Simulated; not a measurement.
# BePd (Pm-3m): settings compared, part 2 of 2

Earlier steps stand in the parts before.

### Step 5. Single point, PBE (strain = 0.04)

Contents of input.yaml:

```yaml
crystal:
  lattice:
    - [2.92552, 0.0, 0.0]
    - [0.0, 2.813, 0.0]
    - [0.0, 0.0, 2.813]
  atoms:
    - { symbol: Pd, position: [0.5, 0.5, 0.5] }
    - { symbol: Be, position: [0.0, 0.0, 0.0] }
kpoints:
  mp_grid: { grid: [9, 9, 9] }
scf:
  occupations: { method: fermi_dirac, width: 0.05 }
hamiltonian:
  xc: pbe
  pseudopotentials: { kind: all_electron, lapw: { basis_error: 0.001 } }
output:
  forces: true
  stress: true
  eigenvalues: true
```

Potentials or basis: all-electron LAPW, scalar-relativistic.

The run is started by

```bash
dft run input.yaml --threads 1 --pin off --max-ram 3072MiB --backend cpu --events-out ev --progress --plain --runs-dir out
```

Output:

```text
Warning: RAYON_NUM_THREADS=1 ignored (pool sized by the plan → 1); use --threads N
LAPW: plane waves up to 8.161 Å⁻¹, error target 1.0e-3 eV per atom; small_component_spin mean_spin; Be in spheres of 1.063 Å, 4 of its electrons in bands, Dirac shells []; Pd in spheres of 1.406 Å, 28 of its electrons in bands, Dirac shells [] (how accurate: hamiltonian.pseudopotentials.lapw.basis_error, Limitations)
Engine: dft, aarch64-unknown-linux-gnu
Pseudopotentials: kind: all_electron
Pseudopotential: Pd, LAPW, valence charge 28, lapw/all_electron/scalar/gaussian/Pd, Koelling and Harmon's equation, gaussian nucleus
Pseudopotential: Be, LAPW, valence charge 4, lapw/all_electron/scalar/gaussian/Be, Koelling and Harmon's equation, gaussian nucleus
Functional definition: PBE
  parameter kappa = 0.804
  parameter beta = 0.06672455060314922
  exchange = pbe_x(kappa = kappa, mu = beta*pi^2/3)
  correlation = pbe_c(beta = beta)
Crystal: 2 atoms, lattice volume = 23.150 Å³
Basis set: ecut = 253.7536019982589 eV, 219 PW (Γ), exchange–correlation at level 2
Bands: 20, of which v1, the nominal top of the filled ones, is band 16 counted from 1 (15 counted from 0)
Symmetry: 16 space group operations
Space group: P4/mmm (ITA 123), of the structure as read, at distance tolerance 2.9e-5 Å
k-points: 75 of 729
Non-local potential: Pd, projectors of the file, none
Non-local potential: Be, projectors of the file, none
Initial density: superposition of atomic densities (chi_scale 0.1, normalization cell, long waves kept (reshape's long-wave potential 0.00 eV rms))
Initial wavefunctions: plane waves of lowest kinetic energy (no species holds an atomic orbital)
Functional: x = pbe(κ = 0.804, μ = 0.2195149727645171), c = pbe(β = 0.06672455060314922)
iter 1 solved again at ethr=9.00e-3 eV; its pass at ethr=1.00e-1 eV (dr2=2.88e0 eV) is discarded
SCF iter   1: F=—  HF=-137712.750882 eV  |F-HF|=—  |Δ(HF+E_count)|=         —  Δρ=9.50e-2  dr2=2.88e0  ethr=9.00e-3  ⟨swp⟩=2.0  Hψ=9586  notcnv=0
preconditioner: auto → none  [metal: Δε(μ)=0.034 eV  Ē_g=9.280 eV  σ=0.050 eV  W_gap=0.17  n_scr=6 (ndim 8)  ℏωp=26.7 eV  f_vac=0.000  D(μ)=0.87/eV (n_scr^D=6)  sad-step TF]
SCF iter   2: F=—  HF=-137711.685956 eV  |F-HF|=—  |Δ(HF+E_count)|=    1.06e0  Δρ=3.76e-2  dr2=3.82e-1  ethr=9.00e-3  ⟨swp⟩=3.0  Hψ=4312  notcnv=0
iter 3 solved again at ethr=2.33e-5 eV; its pass at ethr=1.19e-3 eV (dr2=7.47e-3 eV) is discarded
SCF iter   3: F=—  HF=-137709.764133 eV  |F-HF|=—  |Δ(HF+E_count)|=    1.92e0  Δρ=6.23e-3  dr2=7.50e-3  ethr=2.33e-5  ⟨swp⟩=2.0  Hψ=7682  notcnv=0
SCF iter   4: F=—  HF=-137709.748178 eV  |F-HF|=—  |Δ(HF+E_count)|=         —  Δρ=2.86e-3  dr2=1.58e-3  ethr=2.33e-5  ⟨swp⟩=2.0  Hψ=4149  notcnv=0
the basis was enlarged: its passes take 245.4 KiB over the memory plan, 1 of 1 planned eigensolver slots
SCF iter   5: F=—  HF=-137709.747638 eV  |F-HF|=—  |Δ(HF+E_count)|=   5.40e-4  Δρ=6.33e-4  dr2=1.42e-4  ethr=4.94e-6  ⟨swp⟩=2.0  Hψ=4148  notcnv=0
SCF iter   6: F=—  HF=-137709.747564 eV  |F-HF|=—  |Δ(HF+E_count)|=   7.44e-5  Δρ=2.20e-4  dr2=1.79e-5  ethr=4.44e-7  ⟨swp⟩=2.0  Hψ=4148  notcnv=0
SCF iter   7: F=—  HF=-137709.747556 eV  |F-HF|=—  |Δ(HF+E_count)|=   7.47e-6  Δρ=8.28e-6  dr2=1.80e-8  ethr=5.58e-8  ⟨swp⟩=2.0  Hψ=4148  notcnv=0
SCF iter   8: F=-137709.747556 eV  HF=-137709.747556 eV  |F-HF|=2.04e-9  |Δ(HF+E_count)|=   7.59e-8  Δρ=1.29e-6  dr2=2.49e-10  ethr=5.63e-11  ⟨swp⟩=3.0  Hψ=4500  notcnv=0
SCF 1 converged in 8 iterations: F = -137709.747556 eV  dr2 = 2.49e-10
SCF converged after 8 iterations
Free energy (F): -137709.747556 eV
Harris-Foulkes:  -137709.747556 eV  (|F-HF|=2.04e-9)
Internal energy: -137709.743063 eV  (E = F + TS)
E sigma→0 (E₀):  -137709.745310 eV
Entropy (-TS):   -0.004493 eV (-2.246 meV/atom)
Fermi energy:    17.322248 eV
--- Per-component energies (eV) ---
  E_band       = -3427.329436
  E_kinetic    = 143695.436917
  E_xc         = -4001.829486
  E_electrostatic = -277403.350495  (all electrons and nuclei)
  E_smearing   = -0.004493  (= −TS)
  E_closure    = 0.000000  (closes the sum)
  E_atoms      = -137701.142799  (free atoms, spherical and without spin; not in F)
  Σ components = -137709.747556   (vs F -137709.747556, Δ=0.00e0)
  Basis errors (estimates in eV, not in F): energy 1.4e-4 per atom: plane waves 1.1e-4 (7.8e-5 summed), levels above the bands 1.3e-66, relativity 3.3e-8, radial functions 3.4e-5, core shells 2.7e-8; eigenvalues (radial functions only) 2.6e-6; not estimated: angular momenta, meshes, grids; target (lapw.basis_error) 1.0e-3; muffin-tin radii Be 1.063 Å, Pd 1.406 Å
--- Forces (eV/Å), atoms counted from 1 ---
  atom   1  Pd     0.00000000     0.00000000     0.00000000
  atom   2  Be     0.00000000     0.00000000     0.00000000
  max |Σ_I F_I| component: 2.96e-31 eV/Å
--- Stress (GPa, compression-positive) ---
       -3.159260      -0.000000       0.000000
       -0.000000      -3.865494       0.000000
        0.000000       0.000000      -3.865494
  P = ⅓ Tr σ = -3.6301 GPa (-36.301 kbar)
--- Band table (eV; the first three rows and the last of 75) ---
  k-point 0: bands = ["-308.2214", "-308.2103", "-308.2051", "-308.2051", "-308.2025", "-83.4521", "-67.9420", "-33.5882", "-33.5882", "-33.5874", "7.9653", "11.9664", "12.0807", "15.0376", "15.0376", "15.1907", "21.9094", "23.0118", "23.0118", "30.9170"]
  k-point 1: bands = ["-308.2214", "-308.2103", "-308.2051", "-308.2051", "-308.2025", "-83.4521", "-67.9404", "-33.6091", "-33.5865", "-33.5856", "8.2006", "12.0621", "12.1692", "14.7879", "14.9796", "15.0548", "22.1023", "22.3727", "23.4235", "30.6774"]
  k-point 2: bands = ["-308.2214", "-308.2103", "-308.2051", "-308.2051", "-308.2025", "-83.4519", "-67.9363", "-33.6618", "-33.5820", "-33.5809", "8.8538", "12.2325", "12.4727", "14.2433", "14.5039", "15.0987", "20.2928", "23.5607", "24.5003", "29.9463"]
  k-point 74: bands = ["-308.2214", "-308.2103", "-308.2051", "-308.2051", "-308.2025", "-83.4512", "-67.9079", "-33.7301", "-33.7298", "-33.6643", "11.2355", "11.3532", "11.4064", "15.8380", "16.0041", "20.8019", "22.0535", "22.3760", "22.4002", "24.5865"]
```

It took 12 s on 1 thread of Arm Neoverse V1, shared host; peak memory 0.32 GiB.

Results:

```
Free energy            : -137709.7476 eV
Pressure               : -3.6 GPa
Band gap on the k mesh : none (metal or under the smearing width)
```

### Step 6. The runs side by side

```csv
task,level,U,cell,cutoff (eV),gap on the mesh (eV),pressure (GPa)
relaxation of cell and atoms,LDA+U,Pd d U = 8 eV,relaxed,-,none,0.0
single point,PBE,-,strain = 0.01,254,none,1.1
single point,PBE,-,strain = 0.02,254,none,-0.6
single point,PBE,-,strain = 0.04,254,none,-3.6
```

Alike in all rows: potentials or basis all-electron LAPW, scalar-relativistic; no spin polarisation; k mesh 9 × 9 × 9; smearing fermi-dirac 0.05 eV; basis error allowed 0.001 eV/atom.

Caveats: U is the effective U less J, on atomic orbitals that reach past the spheres (some runs); U without spin polarisation on a metal has little footing (some runs); the U is typed as a test and isn't derived for this compound (some runs).

Compare energies only between runs with the same functional and basis.
